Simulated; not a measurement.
## 2 trial structures of CdTiO3

2 cells of CdTiO3 were relaxed with r2SCAN in a PAW code. Computed values for non-magnetic cells; some structures come from databases, others from prototypes and may be hypothetical.

- cubic perovskite: the symmetry is Pm-3m (No. 221, cubic); a = 3.844 Å in the conventional setting, 11.36 Å³ an atom. Cd has 12 O at 2.72 Å; Ti has 6 O at 1.92 Å; O has 2 Ti at 1.92 Å and 4 Cd at 2.72 Å.
- database Pm-3m (5 atoms): the symmetry is Pm-3m (No. 221, cubic); a = 4.012 Å in the conventional setting, 12.92 Å³ an atom. Around Ti lie 12 O at 2.84 Å; around Cd lie 6 O at 2.01 Å; around O lie 2 Cd at 2.01 Å and 4 Ti at 2.84 Å.

Energies are counted from the lowest cell, each relaxed with the functional named (k spacing about 0.3 1/Å); gaps are on the r2SCAN cells (d direct, i indirect).
```
               structure  space group  volume (Å³/atom)  E, r2SCAN (meV/atom)  E, PBE (meV/atom)        gap, PBE (eV)     gap, r2SCAN (eV)
        cubic perovskite        Pm-3m             11.36                     0                  0       0.07 i (M → Γ)       0.64 i (M → Γ)
database Pm-3m (5 atoms)        Pm-3m             12.92                  1999               1848  none (overlap 0.74)  none (overlap 0.74)
```

Among these cells the lowest with r2SCAN is cubic perovskite, 1999 meV an atom below the next, database Pm-3m (5 atoms). Other structures, not computed here, could lie lower. PBE agrees on the lowest cell.

Spin-orbit coupling is left out.

Where bands overlap the cell is a metal at that level, and these k meshes limit energies, forces and stress.

Wall times with 5 atoms in the input: PBE band structure (2 runs), 1.4 to 1.8 s each; r2SCAN single point (2 runs), 2.6 to 3 s each; PBE relaxation (2 runs), 6.3 to 7.3 s each; r2SCAN relaxation (2 runs), 6.2 to 8.4 s each. They ran on 2 threads of AMD EPYC 7R13 (Zen 3). This isn't a like-for-like benchmark. The hosts were shared with other jobs. The program was a development build.
